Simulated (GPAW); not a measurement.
**NbCo3: energy against volume and a worked fit**

Space group Pm-3m (No. 221). a = 3.614 Å, b = 3.614 Å, c = 3.614 Å, α = 90.00°, β = 90.00°, γ = 90.00°
```tsv
atom	site	symmetry	x	y	z
Nb	1a	m-3m	0.0000	0.0000	0.0000
Co	3c	4/mm.m	0.0000	0.5000	0.5000
```

The cell comes from a database or a generator and needn't be the stable form of this composition.

The cell was scaled at fixed shape and fractions and run with GPAW, the program's PAW data sets (release 1.2.1) made for this functional, cutoff 600 eV; LDA, k mesh 6 × 6 × 6 on the cell of 4 atoms, fermi-dirac occupations of 0.05 eV, collinear spin, ferromagnetic start, no spin-orbit coupling. Energies are those that the program minimises, any entropy of the smearing included. For a metal such a mesh isn't converged to the digits shown. The moments vanished.

```csv
V (Å³/atom),energy over the lowest row (meV/atom)
11.0970,1.53
11.3331,0.00
11.5692,?
11.8053,21.21
12.0414,42.20
12.2775,69.37
12.5136,101.65
```

Fit the third-order Birch-Murnaghan form, give V0, B0 and B′, and predict the energy left open.

With y = (V0/V)^(2/3), E = E0 + (9 V0 B0/16) [(y - 1)³ B′ + (y - 1)² (6 - 4y)]. Least squares through the rows shown give V0 = 11.2555 Å³/atom, E0 = -0.48 meV, B0 = 282.1 GPa (1 eV/Å³ = 160.218 GPa) and B′ = 4.44, with a largest miss of 0.07 meV, so B0 and B′ are loose. At V = 11.5692 the form with these constants gives 6.84 meV; the run gave 6.78 meV an atom.

Timing: the LDA equation of state behind this (4 atoms in its input) needed 8.5 min of wall time on one thread of Arm Neoverse V2. The host was shared, so the time is rough.
